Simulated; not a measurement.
# Te2Au (C2/m): reference runs, part 2 of 2

Earlier steps stand in the parts before.

### 7 Single point, PBEsol, 26.84 Å³/atom

The input, input.yaml:

```yaml
crystal:
  lattice:
    - [3.59735, -2.2073, 0.0]
    - [3.59735, 2.2073, 0.0]
    - [-0.0033627501, 0.0, 5.0702988849]
  atoms:
    - { symbol: Au, position: [0.0, 0.0, 0.0] }
    - { symbol: Te, position: [0.31065, 0.31065, 0.71167] }
    - { symbol: Te, position: [0.68935, 0.68935, 0.28833] }
hamiltonian:
  xc: pbesol
  pseudopotentials: { kind: paw }
kpoints:
  mp_grid: { grid: [7, 7, 5] }
scf:
  occupations: { method: fermi_dirac, width: 0.05 }
output:
  forces: true
  stress: true
  eigenvalues: true
```

Potentials or basis: built-in PAW.

On the command line:

```sh
dft run input.yaml --threads 2 --pin off --max-ram 5632MiB --backend cpu --events-out ev --progress --plain --runs-dir out
```

Output:

```text
Warning: RAYON_NUM_THREADS=2 ignored (pool sized by the plan → 2); use --threads N
Engine: dft, x86_64-unknown-linux-gnu
Pseudopotentials: kind: paw
Pseudopotential: Au, paw, valence charge 19, recommended cutoff 420 eV (normal), Au.paw
Pseudopotential: Te, paw, valence charge 16, recommended cutoff 420 eV (normal), Te.paw
Functional definition: PBEsol
[... 54 lines left out ...]
  atom   2  Te     0.11760090     0.00000000    -0.05811685
  atom   3  Te    -0.11760090    -0.00000000     0.05811685
  max |Σ_I F_I| component: 0.00e0 eV/Å
--- Stress (GPa, compression-positive) ---
       -0.762388      -0.000000      -0.997779
       -0.000000      -4.508644      -0.000000
       -0.997780      -0.000000      -1.902582
  P = ⅓ Tr σ = -2.3912 GPa (-23.912 kbar)
--- Band table (eV; the first three rows and the last of 72) ---
  k-point 0: bands = ["-94.0875", "-45.6191", "-45.4165", "-45.3813", "-25.3945", "-25.3814", "-25.3662", "-25.3544", "-25.3517", "-25.3424", "-25.3407", "-25.3388", "-25.3340", "-25.3249", "-1.4707", "1.8455", "5.6419", "6.2485", "6.3431", "7.4878", "7.5324", "8.4176", "10.8859", "10.9211", "11.8926", "11.9401", "12.7201", "14.5435", "14.8486", "16.6341", "18.8833"]
  k-point 1: bands = ["-94.0875", "-45.6191", "-45.4165", "-45.3813", "-25.3932", "-25.3811", "-25.3664", "-25.3538", "-25.3538", "-25.3437", "-25.3407", "-25.3381", "-25.3327", "-25.3254", "-1.2762", "1.2840", "6.0851", "6.3872", "6.4079", "7.4707", "7.5423", "8.5339", "10.4630", "10.7487", "11.8011", "12.3686", "12.4812", "14.4847", "15.7171", "16.4753", "18.1744"]
  k-point 2: bands = ["-94.0875", "-45.6191", "-45.4165", "-45.3813", "-25.3909", "-25.3807", "-25.3667", "-25.3571", "-25.3526", "-25.3457", "-25.3404", "-25.3374", "-25.3312", "-25.3262", "-0.7326", "0.2938", "6.2009", "6.5227", "7.0302", "7.4441", "7.5972", "9.1151", "10.0061", "10.3909", "10.5820", "12.9432", "12.9515", "15.4233", "16.2831", "16.3493", "17.0973"]
  k-point 71: bands = ["-94.0874", "-45.6197", "-45.4168", "-45.3815", "-25.3896", "-25.3796", "-25.3671", "-25.3575", "-25.3486", "-25.3438", "-25.3393", "-25.3385", "-25.3320", "-25.3286", "0.0989", "0.9562", "5.8651", "6.4088", "6.7393", "7.3063", "7.5786", "7.6782", "7.8403", "8.7373", "9.6378", "11.7236", "13.0859", "15.9876", "17.0740", "19.4538", "19.5646"]
```

It took 4 s on 2 threads of AMD EPYC 7R13 (Zen 3), shared host; peak memory 0.47 GiB.

Results:

```
Free energy            : -26810.3294 eV
Pressure               : -2.4 GPa
Largest force          : 0.131 eV/Å
Band gap on the k mesh : none (metal or under the smearing width)
```

Caveat: the PAW data sets come from PBE, with cores solved anew for the run's functional, which leaves a small shift of forces and pressure.

### 8 Single point, PBEsol, 27.38 Å³/atom (volume scaled by 1.02)

Edit input.yaml of step 7 so:

```diff
@@ -2,5 +2,5 @@
   lattice:
-    - [3.59735, -2.2073, 0.0]
-    - [3.59735, 2.2073, 0.0]
-    - [-0.0033627501, 0.0, 5.0702988849]
+    - [3.6211742042, -2.2219183068, 0.0]
+    - [3.6211742042, 2.2219183068, 0.0]
+    - [-0.0033850206, 0.0, 5.1038780018]
   atoms:
```

On the command line:

```sh
dft run input.yaml --threads 2 --pin off --max-ram 5632MiB --backend cpu --events-out ev --progress --plain --runs-dir out
```

It took 4.1 s on 2 threads of AMD EPYC 7R13 (Zen 3), shared host; peak memory 0.49 GiB.

The run converged. Its results:

* Free energy: -26810.2987 eV
* Pressure: -3.7 GPa
* Largest force: 0.028 eV/Å
* Band gap on the k mesh: none (metal or under the smearing width)

Caveat: the PAW data sets come from PBE, with cores solved anew for the run's functional, which leaves a small shift of forces and pressure.

### 9 Single point, PBEsol, 27.91 Å³/atom (volume scaled by 1.04)

Edit input.yaml of step 8 so:

```diff
@@ -2,5 +2,5 @@
   lattice:
-    - [3.6211742042, -2.2219183068, 0.0]
-    - [3.6211742042, 2.2219183068, 0.0]
-    - [-0.0033850206, 0.0, 5.1038780018]
+    - [3.6446889813, -2.2363467521, 0.0]
+    - [3.6446889813, 2.2363467521, 0.0]
+    - [-0.0034070019, 0.0, 5.1370209954]
   atoms:
```

Potentials or basis: built-in PAW.

On the command line:

```sh
dft run input.yaml --threads 2 --pin off --max-ram 5632MiB --backend cpu --events-out ev --progress --plain --runs-dir out
```

It took 4.3 s on 2 threads of AMD EPYC 7R13 (Zen 3), shared host; peak memory 0.48 GiB.

The run converged. Its results:

- Free energy: -26810.2558 eV
- Pressure: -4.8 GPa
- Largest force: 0.089 eV/Å
- Band gap on the k mesh: none (metal or under the smearing width)

Caveat: the PAW data sets come from PBE, with cores solved anew for the run's functional, which leaves a small shift of forces and pressure.

### 10 Single point, PBEsol, 28.45 Å³/atom (volume scaled by 1.06)

Edit input.yaml of step 9 so:

```diff
@@ -2,5 +2,5 @@
   lattice:
-    - [3.6446889813, -2.2363467521, 0.0]
-    - [3.6446889813, 2.2363467521, 0.0]
-    - [-0.0034070019, 0.0, 5.1370209954]
+    - [3.6679041867, -2.2505913829, 0.0]
+    - [3.6679041867, 2.2505913829, 0.0]
+    - [-0.0034287031, 0.0, 5.1697417566]
   atoms:
```

On the command line:

```sh
dft run input.yaml --threads 2 --pin off --max-ram 5632MiB --backend cpu --events-out ev --progress --plain --runs-dir out
```

Run time: 3.9 s. Hardware: 2 threads of AMD EPYC 7R13 (Zen 3), shared host; peak memory 0.48 GiB.

It converged, with:

* Free energy: -26810.2022 eV
* Pressure: -5.8 GPa
* Largest force: 0.181 eV/Å
* Band gap on the k mesh: none (metal or under the smearing width)

Caveat: the PAW data sets come from PBE, with cores solved anew for the run's functional, which leaves a small shift of forces and pressure.

### 11 Equation of state, PBEsol

No new run: the results of the series are fitted here.

Results:

- Equilibrium volume: 26.00 Å³/atom
- Bulk modulus at fixed shape and positions: 81 GPa
- Pressure derivative of the bulk modulus: 5.1

Energy against volume, from the lowest point:
```tsv
volume (Å³/atom)	energy (meV/atom)
25.230	5.58
25.767	0.00
26.303	0.36
26.840	5.96
27.377	16.18
27.914	30.48
28.451	48.36
```

Caveat: the cell was scaled at fixed shape and fractional positions, which overstates the stiffness of a crystal with free parameters, most of all of layers and chains. Spin-orbit coupling is left out, which matters for the levels of Au, Te.

### 12 Summary

```csv
task,cell,gap on the mesh (eV),pressure (GPa),largest force (eV/Å)
single point,as given,none,-2.4,0.13
single point,"atoms moved at random, drawn with an rms of 0.05 Å",none,-2.1,0.36
equation of state,as given,-,-,-
```

Alike in all rows: level PBEsol; potentials or basis built-in PAW; no spin polarisation; k mesh 7 × 7 × 5; cutoff (eV) 420; smearing fermi-dirac 0.05 eV.

Caveats: the PAW data sets come from PBE, with cores solved anew for the run's functional, which leaves a small shift of forces and pressure (some runs); the cell was scaled at fixed shape and fractional positions, which overstates the stiffness of a crystal with free parameters, most of all of layers and chains (some runs).

Total energies depend on the potentials used, so only differences within one code and one set of settings carry meaning.
